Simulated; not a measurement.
**Rb3BS3, one structure, two calculations**

Cell: a COD entry, its atoms then relaxed with PBE in this cell.

Space group P2_1/c (No. 14); a = 10.2150, b = 6.4070, c = 13.0690 Å, β = 103.64°.

```csv
site,Wyckoff,site symmetry,x,y,z
Rb1,4e,1,0.4024,0.9402,0.3013
Rb5,4e,1,0.2565,0.1448,0.9922
Rb9,4e,1,0.0316,0.7851,0.3591
B,4e,1,0.2346,0.6191,0.1275
S17,4e,1,0.3370,0.6495,0.0304
S21,4e,1,0.0871,0.7874,0.1206
S25,4e,1,0.2849,0.4259,0.2341
```

One atom of each set is listed.

First run. Method: Kohn–Sham DFT, PBE, plane waves and PAW, scalar-relativistic, 420 eV cutoff, Γ-centred 3×5×3 k-points, Fermi–Dirac smearing 0.02 eV.

```json
{"site": "Rb1", "V_zz (10²¹ V/m²)": "-3.57", "η": "0.41"}
{"site": "Rb5", "V_zz (10²¹ V/m²)": "-4.76", "η": "0.75"}
{"site": "Rb9", "V_zz (10²¹ V/m²)": "-3.95", "η": "0.85"}
{"site": "B", "V_zz (10²¹ V/m²)": "2.19", "η": "0.05"}
{"site": "S17", "V_zz (10²¹ V/m²)": "-10.24", "η": "0.77"}
{"site": "S21", "V_zz (10²¹ V/m²)": "-10.05", "η": "0.83"}
{"site": "S25", "V_zz (10²¹ V/m²)": "-9.36", "η": "0.96"}
```

Second run. The same atoms and settings, except that the functional is r2SCAN and the cutoff is 500 eV.

Problem. Given the first result, estimate the second.

Solution. 

```csv
site,V_zz,η,change of V_zz
Rb1,-3.58,0.41,-0.01
Rb5,-4.95,0.74,-0.19
Rb9,-4.17,0.80,-0.22
B,2.31,0.05,+0.12
S17,-10.46,0.77,-0.22
S21,-10.18,0.84,-0.13
S25,-9.40,0.98,-0.04
```

The largest change of V_zz is on S17, from -10.24 to -10.46. In per cent, |V_zz| changes by 0 to +5 on Rb, +6 on B, 0 to +2 on S (all sites that start above 0.5).

Without spin–orbit coupling (the program notes it for Rb) the gradients can shift by some per cent, and by up to a factor of two, as the program warns.

Of two timed runs behind this (inputs of 28 atoms), the shorter needed 3.5 min of wall time and the longer 4.6 min, on one thread of Intel Xeon 6975P-C (Granite Rapids). Launch command: `dft run input.yaml --threads 1 --pin off --max-ram 3072MiB --backend cpu --events-out ev --progress --plain --runs-dir out`. The hosts were shared with other jobs. The program was a development build.
